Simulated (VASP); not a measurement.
# SrMn2P2 in VASP: the effect of starting spin order

The system is SrMn2P2.

```xyz
5
Lattice="3.8517 0.0000 0.0000 -1.9259 3.3357 0.0000 0.0000 0.0000 7.1257" Properties=species:S:1:pos:R:3 pbc="T T T"
Sr    0.0000    0.0000    0.0000
Mn    0.0000    2.2238    4.3626
Mn    1.9259    1.1119    2.7632
P     0.0000    2.2238    2.0954
P     1.9259    1.1119    5.0304
```

The cell is a database's computed one.

Alike in all runs:

| Property | Result |
| --- | --- |
| Program | VASP 6.6.1 |
| Task | single point |
| Functional | PBE |
| Potentials or basis | VASP PAW PBE potentials, release 64 (Sr_sv, Mn_pv, P) |
| Cutoff | 520 eV |
| k mesh | 6 × 6 × 3 |
| Occupations | fermi-dirac, width 0.05 eV |
| Hubbard terms | Mn d U = 4 eV |

**Question.** One run gave: energy over the lowest run 327.9 meV/atom; pressure 12.2 GPa; largest force 2.03 eV/Å; final net moment -5.67 μB; final largest site moment 3.91 μB. Which starting spin order did it use?
A. antiferromagnetic
B. ferromagnetic start, larger moments
C. ferromagnetic
D. antiferromagnetic start, larger moments
E. random collinear

**Answer.** E.

```tsv
starting spin order	energy over the lowest run (meV/atom)	pressure (GPa)	largest force (eV/Å)	final net moment (μB)	final largest site moment (μB)
ferromagnetic start, larger moments	155.6	22.0	3.09	8.73	4.09
antiferromagnetic start, larger moments	0.0	20.1	2.54	0.00	4.01
non-magnetic	1001.3	-2.5	0.54	0.00	0.00
ferromagnetic	155.6	22.0	3.09	8.73	4.09
antiferromagnetic	0.0	20.1	2.54	0.00	4.01
ferrimagnetic	0.0	20.2	2.54	0.00	4.01
random collinear	327.9	12.2	2.03	-5.67	3.91
```

Caveats: the U is typed as a test and isn't derived for this compound; forces of over 1 eV/Å show positions far from the minimum, so gaps and moduli don't describe the material at rest (some runs); U without spin polarisation on a metal has little footing (some runs).

Cost: 7 timed runs behind this (PBE+U single point; inputs of 5 atoms) took 66 s to 3.8 min of wall time each (median 87 s), on one MPI rank of Intel Xeon 6975P-C (Granite Rapids). Launch command: `mpirun -np 1 vasp_std > vasp.out`. The hosts were shared with other jobs, which can slow a run.
